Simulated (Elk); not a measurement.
# MgO (Fm-3m) in Elk: settings compared

Aim: see how the results for MgO move with the level of theory and the settings. Levels: TB-mBJ, LDA. Tasks: band structure, equation of state.

Everything below comes from runs of Elk 11.2.3 (patched build). Logs are shortened: lines on timing, memory, paths and dates and some standing lists are left out, and cuts for length are marked.

**What was measured.**

“Electronic structure of alkaline earth and post-transition metal oxides”, 2009, arxiv:0908.1581 quotes, for a bulk crystal of MgO: band gap 7.83 eV.

How close the calculation comes is told below.

### 1 The structure

It takes space group Fm-3m (No. 225, cubic). The conventional cell has a = 4.194 Å, b = 4.194 Å, c = 4.194 Å, α = 90.00°, β = 90.00°, γ = 90.00°. Around Mg (site symmetry m-3m) lie 6 O at 2.10 Å. O (site symmetry m-3m) has 6 Mg at 2.10 Å as nearest neighbours.

The cell is a database's computed one.

### 2 Band structure, TB-mBJ

elk.in reads:

```
tasks
  0
  21

xctype
  100 208 12

rgkmax
  8.0

gmaxvr
  14.0

lmaxapw
  9

lmaxo
  8

nrmtscf
  1.5

nempty
  8

epsengy
  1e-05

maxscl
  120

stype
  3

swidth
  0.001837466

mixtype
  1

beta0
  0.15

metagga
  .true.

plot1d
  10 80
  0.0 0.0 0.0
  0.5 0.0 0.5
  0.5 0.25 0.75
  0.375 0.375 0.75
  0.0 0.0 0.0
  0.5 0.5 0.5
  0.625 0.25 0.625
  0.5 0.25 0.75
  0.5 0.5 0.5
  0.375 0.375 0.75

sppath
  './'

avec
  0.00000000000 3.96275831516 3.96275831516
  3.96275831516 0.00000000000 3.96275831516
  3.96275831516 3.96275831516 0.00000000000

atoms
  2
  'Mg.in'
  1
  0.0000000000 0.0000000000 0.0000000000   0.000 0.000 0.000
  'O.in'
  1
  0.5000000000 0.5000000000 0.5000000000   0.000 0.000 0.000

ngridk
  11 11 11
```

Mg.in reads:

```
 'Mg'                                       : spsymb
 'magnesium'                                : spname
  -12.0000                                  : spzn
   44305.30466                              : spmass
  0.577350E-06    2.0300    43.7580    400    : rminsp, rmt, rmaxsp, nrmt
   5                                        : nstsp
   1   0   1   2.00000  T                   : nsp, lsp, ksp, occsp, spcore
   2   0   1   2.00000  F
   2   1   1   2.00000  F
   2   1   2   4.00000  F
   3   0   1   2.00000  F
   1                                        : apword
    0.1500   0  F                           : apwe0, apwdm, apwve
   0                                        : nlx
  5    : nlorb
   0   2                                    : lorbl, lorbord
    0.1500   0  F                           : lorbe0, lorbdm, lorbve
    0.1500   1  F
   1   2                                    : lorbl, lorbord
    0.1500   0  F                           : lorbe0, lorbdm, lorbve
    0.1500   1  F
   0   2                                    : lorbl, lorbord
    0.1500   0  F                           : lorbe0, lorbdm, lorbve
   -2.9139   0  T
   1   2                                    : lorbl, lorbord
    0.1500   0  F                           : lorbe0, lorbdm, lorbve
   -1.7134   0  T
   2   2
    0.3000   0  F
    0.3000   1  F
```

O.in reads:

```
 'O'                                        : spsymb
 'oxygen'                                   : spname
  -8.00000                                  : spzn
   29165.12205                              : spmass
  0.707107E-06    1.6600    30.4661    300    : rminsp, rmt, rmaxsp, nrmt
   4                                        : nstsp
   1   0   1   2.00000  T                   : nsp, lsp, ksp, occsp, spcore
   2   0   1   2.00000  F
   2   1   1   2.00000  F
   2   1   2   2.00000  F
   1                                        : apword
    0.1500   0  F                           : apwe0, apwdm, apwve
   0                                        : nlx
   3                                        : nlorb
   0   2                                    : lorbl, lorbord
    0.1500   0  F                           : lorbe0, lorbdm, lorbve
    0.1500   1  F
   1   2                                    : lorbl, lorbord
    0.1500   0  F                           : lorbe0, lorbdm, lorbve
    0.1500   1  F
   0   2                                    : lorbl, lorbord
    0.1500   0  F                           : lorbe0, lorbdm, lorbve
   -0.8727   0  T
```

Potentials or basis: APW+lo.

The run is started by

```bash
$ OMP_NUM_THREADS=2 elk
```

INFO.OUT:

```text
┌─────────────────────────┐
│ Elk code version 11.2.3 │
└─────────────────────────┘

All units are atomic (Hartree, Bohr, etc.)

┌─────────────────────────────────────────────────┐
│ Ground-state run starting from atomic densities │
└─────────────────────────────────────────────────┘

Lattice vectors :
   0.000000000       3.962758315       3.962758315
   3.962758315       0.000000000       3.962758315
   3.962758315       3.962758315       0.000000000

Reciprocal lattice vectors :
 -0.7927792723      0.7927792723      0.7927792723
  0.7927792723     -0.7927792723      0.7927792723
  0.7927792723      0.7927792723     -0.7927792723

Unit cell volume      :    124.4579816
Brillouin zone volume :    1.993043839

Muffin-tin inner radius fraction :   0.1000000000E-01

Nuclei treated as point charges

Species : 1 (Mg)
 parameters loaded from : Mg.in
 name : magnesium
 nuclear charge    :   -12.00000000
 electronic charge :    12.00000000
 atomic mass :    44305.30466
 muffin-tin radius :    2.030000000
 number of radial points in muffin-tin :   1197
 inner part over the whole radius :   0.9945634057E-02
 number on inner part of muffin-tin    :    783
 approximate nuclear radius :   0.5710277704E-04
 number of mesh points to nuclear radius :    256
 atomic positions (lattice), magnetic fields (Cartesian) :
  1 :   0.00000000  0.00000000  0.00000000    0.00000000  0.00000000  0.00000000

Species : 2 (O)
 parameters loaded from : O.in
 name : oxygen
 nuclear charge    :   -8.000000000
 electronic charge :    8.000000000
 atomic mass :    29165.12205
 muffin-tin radius :    1.660000000
 number of radial points in muffin-tin :    897
 inner part over the whole radius :   0.9932711221E-02
 number on inner part of muffin-tin    :    582
 approximate nuclear radius :   0.5115538663E-04
 number of mesh points to nuclear radius :    188
 atomic positions (lattice), magnetic fields (Cartesian) :
  1 :   0.50000000  0.50000000  0.50000000    0.00000000  0.00000000  0.00000000

Total number of atoms per unit cell :    2
Total muffin-tin volume :    54.20178496
 ratio of muffin-tin to unit cell volume :   0.4355026834

Spin treatment :
 spin-unpolarised

Number of Bravais lattice symmetries :   48
Number of crystal symmetries         :   48
Crystal has inversion symmetry
Real symmetric eigensolver will be used

k-point grid :     11    11    11
k-point offset :    0.000000000       0.000000000       0.000000000
k-point set is reduced with full crystal symmetry group
Total number of k-points :       56

Muffin-tin radius times maximum |G+k| :    8.000000000
 using average radius
Maximum |G+k| for APW functions       :    4.336043360
Maximum (1/2)|G+k|²                   :    9.400636012
Maximum |G| for potential and density :    16.00000000
Constant for pseudocharge density :    8
 order of it for each species :   15  15
 order of it for pair densities of each species (exact exchange by exxq0 0: 17) :   15  10
Radial integration step length :    1

G-vector grid sizes :     30    30    30
Number of G-vectors :     8609

Maximum angular momentum used for
 APW functions            :    9
 outer part of muffin-tin :    8
 inner part of muffin-tin :    2

Total nuclear charge    :   -20.00000000
Total core charge       :    4.000000000
Total valence charge    :    16.00000000
Total excess charge     :    0.000000000
Total electronic charge :    20.00000000

Effective Wigner radius, rₛ :    1.141041350

Number of empty states         :     16
Total number of valence states :     25
Total number of core states    :      4

Third-order local-orbitals added for an l without core states : T
Total number of local-orbitals :     29

Using Libxc version 7.0.0
Exchange-correlation functional :    100   208    12
 mgga_x_tb09; lda_c_pw
 gradient requirement :    6
 meta-GGA
 potential-only functional

Smearing type :    3
 Fermi-Dirac
Smearing width :   0.1837466000E-02
Effective electronic temperature (K) :    580.2258717

Mixing type :    1
 Adaptive linear mixing

Kohn-Sham potential initialised from atomic data

┌──────────────────────────────┐
│ Self-consistent loop started │
└──────────────────────────────┘

┌─────────────────┐
│ Loop number : 1 │
└─────────────────┘

Energies :
 Fermi                       :    -0.79569725406501
 sum of occupied eigenvalues :     -174.32929449573
 electron kinetic            :      290.24966349038
 core electron kinetic       :      191.20122365426
 Coulomb                     :     -550.86089468299
 Coulomb potential           :     -391.08915041546
 nuclear-nuclear             :     -73.363042338042
 electron-nuclear            :     -566.25464994772
 Madelung                    :     -355.31631947526
 xc potential                :     -73.489807570649
 exchange                    :      0.0000000000000
 correlation                 :      0.0000000000000
 electron entropic           :    -0.44519935760132E-11
[... 8 lines left out ...]
 at k-point 1

Charges :
 core                        :    4.000000000
 valence                     :    16.00000000
 interstitial                :   0.7623294121
 muffin-tins (core leakage)
  species : 1 (Mg)
   atom 1                    :    10.12220376     ( -0.1128118932E-07)
  species : 2 (O)
   atom 1                    :    9.115466827     ( -0.1279625161E-07)
 total in muffin-tins        :    19.23767059
 total calculated charge     :    19.99992338
 total charge                :    20.00000000
 error                       :   0.7662313918E-04

Tran-Blaha '09 constant c :    1.709055933

┌─────────────────┐
│ Loop number : 2 │
└─────────────────┘

Energies :
 Fermi                       :    -0.19262347760496
 sum of occupied eigenvalues :     -159.42172544142
 electron kinetic            :      279.95313768145
 core electron kinetic       :      192.85106110448
 Coulomb                     :     -539.92358763546
 Coulomb potential           :     -389.91640333816
 nuclear-nuclear             :     -73.363042338042
 electron-nuclear            :     -545.53088453804
 Madelung                    :     -344.96538596638
 xc potential                :     -49.458459784705
 exchange                    :      0.0000000000000
 correlation                 :      0.0000000000000
 electron entropic           :    -0.41119065019297E-11
 total energy                :     -259.97044995402

Density of states at Fermi energy :   0.5441292041E-07
 (states/Hartree/unit cell)

Estimated indirect band gap :   0.2858208699
 from k-point 1 to k-point 1
Estimated direct band gap   :   0.2858208699
 at k-point 1

Charges :
 core                        :    4.000000000
 valence                     :    16.00000000
 interstitial                :    1.474655242
 muffin-tins (core leakage)
  species : 1 (Mg)
   atom 1                    :    10.32314526     ( -0.1128118665E-07)
  species : 2 (O)
   atom 1                    :    8.202199499     ( -0.4297686651E-09)
 total in muffin-tins        :    18.52534476
 total calculated charge     :    19.99992065
 total charge                :    20.00000000
 error                       :   0.7934761662E-04

Tran-Blaha '09 constant c :    1.495452431

RMS change in Kohn-Sham potential (target) :    32.59866250     (   1000000.000    )
Absolute change in total energy (target)   :   0.6407812386     (  0.1000000000E-05)

[... 15 loops left out; their totals and residuals stand in TOTENERGY.OUT and RMSDVS.OUT ...]

┌──────────────────┐
│ Loop number : 18 │
└──────────────────┘

Energies :
 Fermi                       :     0.23286925945512
 sum of occupied eigenvalues :     -142.40097368885
 electron kinetic            :      279.16737711105
 core electron kinetic       :      197.46470924260
 Coulomb                     :     -529.39438820241
 Coulomb potential           :     -386.74633807537
 nuclear-nuclear             :     -73.363042338042
 electron-nuclear            :     -527.73236083832
 Madelung                    :     -336.02121916473
 xc potential                :     -34.822012724525
 exchange                    :      0.0000000000000
 correlation                 :      0.0000000000000
 electron entropic           :    -0.39529101574125E-11
 total energy                :     -250.22701109137

Density of states at Fermi energy :   0.5441023111E-07
 (states/Hartree/unit cell)

Estimated indirect band gap :   0.2631434746
 from k-point 1 to k-point 1
Estimated direct band gap   :   0.2631434746
 at k-point 1

Charges :
 core                        :    4.000000000
 valence                     :    16.00000000
 interstitial                :    1.995806968
 muffin-tins (core leakage)
  species : 1 (Mg)
   atom 1                    :    10.35946297     ( -0.1128118798E-07)
  species : 2 (O)
   atom 1                    :    7.644730060     (  0.1321531706E-07)
 total in muffin-tins        :    18.00419303
 total calculated charge     :    19.99992158
 total charge                :    20.00000000
 error                       :   0.7841542700E-04

Tran-Blaha '09 constant c :    1.434842005

RMS change in Kohn-Sham potential (target) :   0.7026111436E-02 (   1000000.000    )
Absolute change in total energy (target)   :   0.4566514065E-06 (  0.1000000000E-05)

Convergence targets achieved

┌──────────────────┐
│ Loop number : 19 │
└──────────────────┘

Energies :
 Fermi                       :     0.23286928160993
 sum of occupied eigenvalues :     -142.40097294105
 electron kinetic            :      279.16737726042
 core electron kinetic       :      197.46470936552
 Coulomb                     :     -529.39438785002
 Coulomb potential           :     -386.74633783929
 nuclear-nuclear             :     -73.363042338042
 electron-nuclear            :     -527.73236035678
 Madelung                    :     -336.02121893038
 xc potential                :     -34.822012362184
 exchange                    :      0.0000000000000
 correlation                 :      0.0000000000000
 electron entropic           :    -0.39529101574125E-11
 total energy                :     -250.22701058960

Density of states at Fermi energy :   0.5441023110E-07
 (states/Hartree/unit cell)

Estimated indirect band gap :   0.2631434811
 from k-point 1 to k-point 1
Estimated direct band gap   :   0.2631434811
 at k-point 1

Charges :
 core                        :    4.000000000
 valence                     :    16.00000000
 interstitial                :    1.995806975
 muffin-tins (core leakage)
  species : 1 (Mg)
   atom 1                    :    10.35946297     ( -0.1128119065E-07)
  species : 2 (O)
   atom 1                    :    7.644730057     (  0.1321583487E-07)
 total in muffin-tins        :    18.00419303
 total calculated charge     :    19.99992158
 total charge                :    20.00000000
 error                       :   0.7841542764E-04

Tran-Blaha '09 constant c :    1.434842008

┌──────────────────────────────┐
│ Self-consistent loop stopped │
└──────────────────────────────┘

Wrote STATE.OUT
```

It took 48 s on 2 threads of Arm Neoverse V2, shared host; peak memory 0.11 GiB.

Results:

| Property | Result |
| --- | --- |
| Band gap on the k mesh | 7.16 eV, direct |
| Band gap along the path | 7.16 eV, direct |

Levels at the corners of the path, in eV from the valence-band top:
```tsv
point	band 6	band 7	band 8	band 9	band 10	band 11
Γ	0.00	0.00	0.00	7.16	18.37	18.37
X	-3.50	-1.19	-1.19	11.74	12.95	15.83
W	-2.51	-2.51	-1.50	14.21	14.21	15.21
K	-2.97	-2.28	-1.01	12.68	14.73	15.18
Γ	0.00	0.00	0.00	7.16	18.37	18.37
L	-3.93	-0.59	-0.59	10.42	15.36	19.15
U	-2.97	-2.28	-1.01	12.68	14.73	15.18
W	-2.51	-2.51	-1.50	14.21	14.21	15.21
L	-3.93	-0.59	-0.59	10.42	15.36	19.15
K	-2.97	-2.28	-1.01	12.68	14.73	15.18
```

Caveat: this is a model potential without an energy functional, so only levels have meaning.

(Continued in part 2 of 2.)
